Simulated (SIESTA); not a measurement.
Here is a SIESTA 5.4.2 calculation.

File CuAu.fdf:

```
SystemName                      CuAu
SystemLabel                     CuAu
NumberOfSpecies                 2
NumberOfAtoms                   2
%block ChemicalSpeciesLabel
  1  79 Au
  2  29 Cu
%endblock ChemicalSpeciesLabel

LatticeConstant                 1.0 Ang
%block LatticeVectors
     1.4430568479     0.8331492596     4.2561707609
    -1.4430568479     0.8331492596     4.2561707609
     0.0000000000    -1.6662985192     4.2561707609
%endblock LatticeVectors
AtomicCoordinatesFormat         Fractional
%block AtomicCoordinatesAndAtomicSpecies
    -0.0017160000     0.0121310000    -0.0123220000  1  Au
     0.5007360000     0.5014260000     0.4999300000  2  Cu
%endblock AtomicCoordinatesAndAtomicSpecies

%block kgrid.MonkhorstPack
   11   0   0  0.0
    0  11   0  0.0
    0   0  11  0.0
%endblock kgrid.MonkhorstPack
XC.Functional                   GGA
XC.Authors                      PBEsol
PAO.BasisSize                   DZP
PAO.EnergyShift                 0.003 Ry
Mesh.Cutoff                     800 Ry
OccupationFunction              FD
ElectronicTemperature           0.05 eV
MaxSCFIterations                120
SCF.MustConverge                false
SCF.Mixer.Method                Pulay
SCF.Mixer.Weight                0.25
SCF.Mixer.History               8
SCF.DM.Tolerance                5.0e-05
SCF.H.Tolerance                 1.0e-03 eV
WriteForces                     true
Charge.Mulliken                 end
%block PAO.Basis
  Au 5
  n=5 0 2
    2.662 0.000
  n=6 0 2
    6.968 0.000
  n=5 1 2
    3.170 0.000
  n=6 1 1
    6.968
  n=5 2 2
    5.436 0.000
  Cu 5
  n=3 0 2
    2.374 0.000
  n=4 0 2
    7.224 0.000
  n=3 1 2
    2.662 0.000
  n=4 1 1
    7.224
  n=3 2 2
    4.908 0.000
%endblock PAO.Basis
```

Potentials or basis: PseudoDojo 0.4 standard (PBEsol files), DZP (energy shift 0.003 Ry; two zetas on semicore shells).

Launch:

```bash
$ siesta < CuAu.fdf > CuAu.out 2>&1
```

(1) Predict the pressure.

(2) What does it give for the band gap on the k mesh?

## Answers

(1) -7.7 GPa.

(2) none (metal or under the smearing width).

Caveat: short orbitals over semicore shells can move pressures by several GPa; the basis of atomic orbitals isn't converged, which shifts pressures, moduli and gaps.

Cost: the PBEsol single point behind this (2 atoms in its input) took 1.7 min (wall time) on one thread of Arm Neoverse V2. The host was shared, so the time is rough.
